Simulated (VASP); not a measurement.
The system is TiSe.

```
CELL_PARAMETERS angstrom
3.55900 0.00000 0.00000
-1.77950 3.08218 0.00000
0.00000 0.00000 6.22000
ATOMIC_POSITIONS crystal
Se 0.66667 0.33333 0.75000
Se 0.33333 0.66667 0.25000
Ti 0.00000 0.00000 0.50000
Ti 0.00000 0.00000 0.00000
```

- Program: VASP 6.6.1
- Task: single point
- Functional: PBE
- Potentials or basis: VASP PAW PBE potentials, release 64 (Se, Ti_sv)
- Cutoff: 520 eV
- k mesh: 9 × 9 × 5
- Occupations: fermi-dirac, width 0.05 eV
- Spin: no spin polarisation

On this cell: pressure 4.8 GPa; largest force under 0.003 eV/Å; band gap on the k mesh none (metal or under the smearing width).

The same run follows on a disturbed copy (atoms moved at random, drawn with an rms of 0.05 Å):

```
Se Ti
1.0
     3.55900    0.00000    0.00000
    -1.77950    3.08218    0.00000
     0.00000    0.00000    6.22000
Se Ti
2 2
Direct
  0.65652 0.33864 0.74700
  0.33367 0.65990 0.24808
  0.99902 0.99529 0.50362
  0.98731 0.00609 0.99872
```

Problem. What changes?

Solution. The energy (extrapolated to zero smearing) moves by +7.6 meV/atom; pressure 5.0 GPa; largest force 0.480 eV/Å; band gap on the k mesh none (metal or under the smearing width).

Forces in eV/Å, atoms in the order of the input:
```
Se   0.229 -0.155  0.221
Se  -0.318  0.191  0.121
Ti  -0.256  0.148 -0.378
Ti   0.345 -0.184  0.035
```

Stress tensor (GPa, compression positive):
```
 1.00  1.00  0.10
 1.00  2.26 -0.07
 0.10 -0.07 11.71
```

Of two timed runs behind this (PBE single point; inputs of 4 atoms), the shorter needed 57 s of wall time and the longer 5.4 min, on one MPI rank of Intel Xeon Platinum 8488C (Sapphire Rapids). Launch command: `mpirun -np 1 vasp_std > vasp.out`. The hosts were shared with other jobs, which can slow a run.
